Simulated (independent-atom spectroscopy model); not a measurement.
Simulated ion backscattering from a thin film (Rutherford cross sections with L'Ecuyer screening, mean atomic weights, no energy loss or resonances); ideal resolution, and atoms about as light as the ion give no peak. Conditions: 2 MeV ⁴He ions, scattering angle 160°.

Problem. Which composition gives this spectrum?

```csv
energy (keV),relative intensity
1049,2.2
1728,100.0
```

In this model the signal per atom, relative to the largest, is 0.0652 for the peak at 1049, 1.00 for the peak at 1728.

A. Mg₃Pd₅
B. MgPd₃
C. Mg₃Pd
D. MgPd₅

Solution. B. Assignments: 1049 Mg, 1728 Pd. Intensity over signal per atom gives Mg 2.2/0.0652 ≈ 33, Pd 100.0/1.00 ≈ 100, in the ratio 1 : 3.
